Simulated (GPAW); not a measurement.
FeO (Wuestite):

```
Fe O
1.0
     0.00000    2.15540    2.15540
     2.15540    0.00000    2.15540
     2.15540    2.15540    0.00000
Fe O
1 1
Direct
  0.00000 0.00000 0.00000
  0.50000 0.50000 0.50000
```

| Item | Value |
| --- | --- |
| Program | GPAW 26.7.0 |
| Task | relaxation of cell and atoms |
| Functional | revPBE |
| Potentials or basis | the program's PAW data sets (release 1.2.1) made for this functional |
| Cutoff | 800 eV |
| Basis | pw |
| k mesh | 8 × 8 × 8 |
| Occupations | fermi-dirac, width 0.05 eV |
| Spin | collinear spin, ferromagnetic start |
| Starting moments | [3.0, 0.0] μB |

At the start: pressure 5.3 GPa; volume 10.01 Å³/atom.

Where does the relaxation end?

Over 3 steps the energy falls by 5.5 meV/atom and the volume is 10.29 Å³/atom (+2.8 %); space group Fm-3m (No. 225, to 0.05 Å); moment 4.00 μB per cell.

Step by step:
| step | energy change (eV) | largest force (eV/Å) | pressure (GPa) | volume (Å³) |
| --- | --- | --- | --- | --- |
| 1 | 0.0000 | 0.0000 | 5.27 | 20.03 |
| 2 | -0.0045 | 0.0000 | 3.88 | 20.17 |
| 3 | -0.0109 | 0.0000 | 0.12 | 20.58 |

Final structure:
```xyz
2
Lattice="0.0000 2.1751 2.1751 2.1751 0.0000 2.1751 2.1751 2.1751 0.0000" Properties=species:S:1:pos:R:3 pbc="T T T"
Fe    0.0000    0.0000    0.0000
O     2.1751    2.1751    2.1751
```

Caveat: each step starts from the last one's moments, so a moment once lost doesn't come back; the real-space grid changes only in steps as the cell moves; a cell with one magnetic atom can't hold antiferromagnetic order, which such compounds often take.

Run time: the revPBE cell relaxation behind this (2 atoms in its input) took 60 s of wall time on one thread of Arm Neoverse V1. The host was shared, so the time is rough.
